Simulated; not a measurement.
**LuB₂Ru₃, vacancy hop by nudged elastic band**

The input file (plane waves):

```yaml
crystal:
  lattice:
    - [2.723907, 4.717944, 0.0]
    - [-2.723907, 4.717944, 0.0]
    - [0.0, 0.0, 6.041776]
  atoms:
    - { symbol: Ru, position: [0.50613871, 0.50302496, 0.25089044] }
    - { symbol: Ru, position: [0.50047485, -0.00154661, 0.24615884] }
    - { symbol: Ru, position: [0.001759, 0.50131841, 0.25362254] }
    - { symbol: Lu, position: [-0.0022826, 0.00161802, 0.00072672] }
    - { symbol: B, position: [0.33271084, 0.33457628, 0.00177322] }
    - { symbol: B, position: [0.67541765, 0.66987139, -0.00288317] }
    - { symbol: Ru, position: [0.50007019, 0.50590673, 0.74761413] }
    - { symbol: Ru, position: [0.5015037, -0.00187251, 0.75505063] }
    - { symbol: Lu, position: [0.00112982, -0.00208757, 0.49671471] }
    - { symbol: B, position: [0.32417366, 0.32991521, 0.50364152] }
    - { symbol: B, position: [0.66813639, 0.66129194, 0.50112731] }
kpoints:
  mp_grid: { grid: [3, 3, 2] }
magnetization:
  spin_polarized: false
scf:
  occupations: { method: cold, width: 0.15 }
hamiltonian:
  pseudopotentials: { kind: paw }
  xc: pbe
basis:
  ecutwfc: 420
neb:
  images: 5
  relax_end_points: true
  climbing: true
  f_tol: 0.05
  max_iterations: 40
  order_check: false
  final_atoms:
    - { symbol: Ru, position: [0.50613871, 0.50302496, 0.25089044] }
    - { symbol: Ru, position: [0.50047485, -0.00154661, 0.24615884] }
    - { symbol: Ru, position: [-0.00410301, 0.49657949, -0.24437591] }
    - { symbol: Lu, position: [-0.0022826, 0.00161802, 0.00072672] }
    - { symbol: B, position: [0.33271084, 0.33457628, 0.00177322] }
    - { symbol: B, position: [0.67541765, 0.66987139, -0.00288317] }
    - { symbol: Ru, position: [0.50007019, 0.50590673, 0.74761413] }
    - { symbol: Ru, position: [0.5015037, -0.00187251, 0.75505063] }
    - { symbol: Lu, position: [0.00112982, -0.00208757, 0.49671471] }
    - { symbol: B, position: [0.32417366, 0.32991521, 0.50364152] }
    - { symbol: B, position: [0.66813639, 0.66129194, 0.50112731] }
```

The command:

```bash
dft run input.yaml --threads 4 --pin off --max-ram 8192MiB --backend cpu --events-out ev --progress --plain --runs-dir out
```

Origin of the cell: a database entry, scaled a little.

The cell is 1×1×2 cells of LuB2Ru3 with one Ru taken out; atom 3 (Ru) hops into the empty site, 3.01 Å away before the end points are relaxed. All atoms were shaken by about 0.02 Å first.

Output (shortened):

```
Warning: neb: disabling space-group detection — the band's intermediate images generally break the endpoint symmetry, so no spatial operation reduces the k-mesh or symmetrises the density, ex […]
Pseudopotentials: kind: paw
Pseudopotential: Ru, paw, valence charge 16, recommended cutoff 420 eV (normal), Ru.paw
Pseudopotential: Lu, paw, valence charge 25, recommended cutoff 420 eV (normal), Lu.paw
Pseudopotential: B, paw, valence charge 3, recommended cutoff 420 eV (normal), B.paw
Functional definition: PBE
  exchange = pbe_x(kappa = kappa, mu = beta*pi^2/3)
  correlation = pbe_c(beta = beta)
parallel-image band execution: 4 concurrent image workers
NEB image 0
Crystal: 11 atoms, lattice volume = 155.289 Å³
Basis set: ecut = 420 eV, 3027 PW (Γ), exchange–correlation on 80×80×90 points (8 copies of the dense FFT grid, shifted against one another)
[… 9 lines left out …]
Initial density: superposition of atomic densities (neutral atoms: chi_scale 0, normalization atom), corrected by the library's trained network
Functional: x = pbe(κ = 0.804, μ = 0.219515), c = pbe(β = 0.066725)
SCF iter   1: F=—  HF=-59484.828816 eV  Δρ=1.83e-2  dr2=1.05e0
SCF iter   2: F=—  HF=-59484.781057 eV  S|Δr|=    0.00e0  Δρ=6.20e-3  dr2=1.55e-1
SCF iter   3: F=—  HF=-59484.771835 eV  S|Δr|=    0.00e0  Δρ=2.01e-3  dr2=4.70e-3
[… 5 lines left out …]
SCF iter   9: F=—  HF=-59484.771699 eV  S|Δr|=    0.00e0  Δρ=1.59e-5  dr2=7.16e-7  defer=1
SCF iter  10: F=—  HF=-59484.771699 eV  S|Δr|=    0.00e0  Δρ=9.72e-6  dr2=1.38e-7  defer=1
SCF iter  11: F=-59484.771699 eV  HF=-59484.771699 eV  S|Δr|=    0.00e0  Δρ=2.95e-6  dr2=2.57e-8
NEB iter   1: max|band force component| = 1.087e1 eV/Å  barrier→ = 6.8041 eV  barrier← = 6.8041 eV  Δτ_max = 0.1416 Å  (81 SCF iters)
NEB iter   2: max|band force component| = 5.990e0 eV/Å  barrier→ = 3.9648 eV  barrier← = 3.9648 eV  Δτ_max = 0.1668 Å  (54 SCF iters)
NEB iter   3: max|band force component| = 2.324e0 eV/Å  barrier→ = 2.4303 eV  barrier← = 2.4303 eV  Δτ_max = 0.1964 Å  (52 SCF iters)
NEB iter   4: max|band force component| = 2.645e0 eV/Å  barrier→ = 1.9953 eV  barrier← = 1.9953 eV  Δτ_max = 0.0999 Å  (57 SCF iters)
NEB iter   5: max|band force component| = 8.797e-1 eV/Å  barrier→ = 1.8692 eV  barrier← = 1.8692 eV  Δτ_max = 0.0580 Å  (54 SCF iters)
NEB iter   6: max|band force component| = 1.569e-1 eV/Å  barrier→ = 1.8645 eV  barrier← = 1.8645 eV  CI = image 3  Δτ_max = 0.0238 Å  (48 SCF iters)
NEB iter   7: max|band force component| = 9.533e-2 eV/Å  barrier→ = 1.8644 eV  barrier← = 1.8644 eV  CI = image 3  Δτ_max = 0.0383 Å  (36 SCF iters)
NEB iter   8: max|band force component| = 5.696e-2 eV/Å  barrier→ = 1.8643 eV  barrier← = 1.8643 eV  CI = image 3  Δτ_max = 0.0081 Å  (37 SCF iters)
NEB iter   9: max|band force component| = 2.739e-2 eV/Å  barrier→ = 1.8643 eV  barrier← = 1.8643 eV  CI = image 3  Δτ_max = 0.0000 Å  (33 SCF iters)
--- NEB band (7 images, 9 band iterations, 452 SCF iterations, 236 more in tests of the images' electronic states and relaxations of end points) ---
  forward barrier  = 1.864252 eV
  backward barrier = 1.864251 eV
  lagrangian_above_aufbau_ev (what the smearing adds, to first order; not taken off the barriers): saddle image +0.032705 eV, end points +0.001724 and +0.001787 eV
  climbing image's point = of an order that was not read
  energies are F+E_penalty+E_count in eV, relative to image 0
  image     s (Å)  Δ vs image 0  max|band force component| (eV/Å)
      0    0.0000      0.000000                                 —
      1    0.6630      0.213358                          1.093e-2
      2    1.3258      1.312457                          2.411e-2
  *   3    1.9885      1.864252                          2.739e-2
      4    2.6522      1.314896                          2.308e-2
      5    3.3160      0.213881                          1.388e-2
      6    3.9800      0.000001                                 —
```

The converged band:

```
image  path over all atoms (Å)  ΔF (eV)   Ru x     y  z (Å)
    0                     0.00    0.000  -1.41  2.45   1.51
    1                     0.66    0.213  -1.36  2.37   1.26
    2                     1.33    1.312  -1.37  2.37   0.66
    3                     1.99    1.864  -1.37  2.37   0.00
    4                     2.65    1.315  -1.36  2.37  -0.66
    5                     3.32    0.214  -1.36  2.36  -1.25
    6                     3.98    0.000  -1.31  2.28  -1.51
```

Relaxed start, forces in eV/Å:

```xyz
11
Lattice="2.724 4.718 0.000 -2.724 4.718 0.000 0.000 0.000 6.042" Properties=species:S:1:pos:R:3:forces:R:3 pbc="T T T" image=0
Ru   -0.097    4.665    1.513    0.000   -0.001    0.000
Ru    1.463    2.420    1.513    0.002    0.000    0.000
Ru   -1.408    2.446    1.513   -0.001    0.001   -0.001
Lu   -0.120    0.215    0.012    0.001   -0.001   -0.002
B     0.091    3.053    0.003    0.000    0.001    0.000
B     0.041    6.169    0.003   -0.001    0.002    0.000
Ru   -0.074    4.643    4.534    0.001   -0.002    0.001
Ru    1.471    2.390    4.534    0.000   -0.002    0.000
Lu   -0.119    0.214    3.014    0.000    0.000    0.001
B     0.090    3.052    3.023    0.000    0.002    0.000
B     0.042    6.170    3.023   -0.001    0.001    0.000
```

Highest image (3), forces in eV/Å:

```xyz
11
Lattice="2.724 4.718 0.000 -2.724 4.718 0.000 0.000 0.000 6.042" Properties=species:S:1:pos:R:3:forces:R:3 pbc="T T T" image=3
Ru    0.004    4.722    1.590    0.011   -0.027    0.001
Ru    1.362    2.359    1.590   -0.006    0.024    0.000
Ru   -1.367    2.372    0.004   -0.003    0.006    0.003
Lu   -0.005    0.013    0.003   -0.002    0.005   -0.001
B     0.472    3.416    0.003   -0.003   -0.010    0.003
B    -0.466    6.020    0.003    0.009   -0.003   -0.009
Ru    0.003    4.719    4.458   -0.011    0.025    0.001
Ru    1.364    2.360    4.458    0.002   -0.013    0.001
Lu    0.008   -0.010    3.024    0.006   -0.010    0.000
B     0.021    3.159    3.023   -0.004   -0.001   -0.002
B    -0.017    6.282    3.024    0.003    0.003    0.004
```

Relaxed end, forces in eV/Å:

```xyz
11
Lattice="2.724 4.718 0.000 -2.724 4.718 0.000 0.000 0.000 6.042" Properties=species:S:1:pos:R:3:forces:R:3 pbc="T T T" image=6
Ru    0.077    4.798    1.514    0.001    0.001    0.001
Ru    1.257    2.334    1.514   -0.001    0.001    0.000
Ru   -1.313    2.277   -1.507    0.001   -0.001    0.001
Lu    0.123   -0.209   -0.006   -0.001    0.000    0.000
B    -0.038    3.271    0.003    0.001   -0.001    0.004
B    -0.088    6.388    0.003   -0.001    0.001    0.003
Ru    0.100    4.776    4.535   -0.001   -0.002   -0.001
Ru    1.264    2.303    4.535   -0.001    0.001    0.001
Lu    0.123   -0.210    3.035   -0.001    0.001   -0.003
B    -0.039    3.271    3.025    0.001    0.001   -0.004
B    -0.088    6.388    3.025    0.000   -0.001   -0.002
```

Barrier of this path: 1.86 eV forwards, 1.86 eV backwards, after 9 band iterations.

Caveats: no moments, though an odd count or open d shells may carry them; no spin-orbit coupling, though heavy elements are present; the k mesh is coarse if the cell is a metal; a small cell with a neutral vacancy and no spin, whose shape can make like sites unlike; the cell is held at a rescaled volume, and strain moves barriers; the hop was drawn among near neighbours and need not be the easiest path; few images and a loose tolerance, and neither the top nor the ends were tested for their order.

The run took 7.7 min on 4 threads of Arm Neoverse V1 (shared host), peak memory 1.3 GiB, from the program's own first density.
